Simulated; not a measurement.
Runs of the program on Au. It takes space group Fm-3m (No. 225, cubic). Conventional cell: a = 4.070 Å, b = 4.070 Å, c = 4.070 Å, α = 90.00°, β = 90.00°, γ = 90.00°. Around Au (site symmetry m-3m) lie 12 Au at 2.88 Å.

```csv
task,level,spin,cell,k mesh,cutoff (eV),points for each segment of the path,gap on the mesh (eV),pressure (GPa),relaxed volume (Å³/atom)
relaxation of cell and atoms,BLYP,off,relaxed,11 × 11 × 11,420,-,-,0.0,19.41
relaxation of cell and atoms,RPBE+D3(BJ),off,relaxed,11 × 11 × 11,420,-,none,0.0,14.98
band structure,r2SCAN,off,as given,11 × 11 × 11,500,14,none,6.8,-
relaxation of cell and atoms,revPBE,off,relaxed,11 × 11 × 11,420,-,-,0.0,(a)
band structure,r2SCAN,"SOC, no magnetisation",as given,8 × 8 × 8,500,14,none,(b),-
```

Alike in all rows: potentials or basis built-in PAW; smearing fermi-dirac 0.05 eV.

Task: Estimate the missing entries.

Result: (a) 18.33; (b) 6.4.

Caveats: the PAW data sets come from PBE, with cores solved anew for the run's functional, which leaves a small shift of forces and pressure; the plane-wave basis is chosen anew once the cell has moved, so the energies of steps on either side of that aren't comparable (some runs); the volume moved by over 15 % (some runs); the volume moved by +15 % from the deposited cell, more than functionals usually miss (some runs); the volume moved by -11 % from the deposited cell, more than functionals usually miss (some runs); pairwise dispersion overbinds metals, which lowers pressure and volume (some runs); spin-orbit coupling is left out, which moves the levels of the heavy elements (some runs).

A k mesh can miss the band edges, and rows without SOC leave out spin-orbit coupling on Au.

A gap of «none» marks a metal or a gap under the smearing width.

Runs at the PBE level aren't shown here.

Wall times: BLYP cell relaxation, 2.2 s; RPBE+D3(BJ) cell relaxation, 2.2 s; revPBE cell relaxation, 2.5 s; r2SCAN band structure, 2.7 s; r2SCAN band structure with spin-orbit coupling, 13 s. They ran on 2 threads of Arm Neoverse V1 or Arm Neoverse V2. Launch command: `dft run input.yaml --threads 2 --pin off --max-ram 5632MiB --backend cpu --events-out ev --progress --plain --runs-dir out`. The times give a sense of scale, and aren't a controlled comparison. The hosts were shared, and the program was a development build.
